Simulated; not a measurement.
A run of the program is set up as follows.

The input input:

```
crystal:
  lattice:
    - [-2.2385, 2.2385, 3.675]
    - [2.2385, -2.2385, 3.675]
    - [2.2385, 2.2385, -3.675]
  atoms:
    - { symbol: Cs, position: [0.0, 0.0, 0.0] }
    - { symbol: O, position: [0.5811, 0.5811, 0.0] }
    - { symbol: O, position: [0.4189, 0.4189, 0.0] }
hamiltonian:
  xc:
    exchange: pbe
    correlation: pbe
    exx: { coeff: 0.25, omega: 0.15 }
  pseudopotentials: { kind: paw }
kpoints:
  mp_grid: { grid: [4, 4, 4] }
scf:
  occupations: { method: fermi_dirac, width: 0.05 }
output:
  forces: true
  stress: true
  eigenvalues: true
```

Q: Estimate the band gap on the k mesh.

A: None (metal or under the smearing width).

Q: What does it give for the pressure?

A: 5.8 GPa.

Q: Estimate the largest force.

A: 7.970 eV/Å.

Forces in eV/Å, atoms in the order of the input:
```
Cs   0.000  0.000  0.000
O    0.000  0.000  7.970
O    0.000  0.000 -7.970
```

Caveat: the k mesh is coarse (spacing up to 0.50 Å⁻¹), so the values aren't converged, least of all with exact exchange; an odd number of electrons without spin polarisation forces a metal; a magnetic or distorted state may lie lower; the PAW data sets come from PBE, with cores solved anew for the run's functional, which leaves a small shift of forces and pressure; the thresholds are loose for stress. Spin-orbit coupling is left out, which matters for the levels of Cs.

Cost: a run of the calculation behind this (3 atoms in its input) took 26 s (wall time) on 2 threads of Intel Xeon 6975P-C (Granite Rapids), with a peak memory of 1 GiB. The command was `dft run input.yaml --threads 2 --pin off --max-ram 5632MiB --backend cpu --events-out ev --progress --plain --runs-dir out`. The host was shared, so the time is rough. The program was a development build.
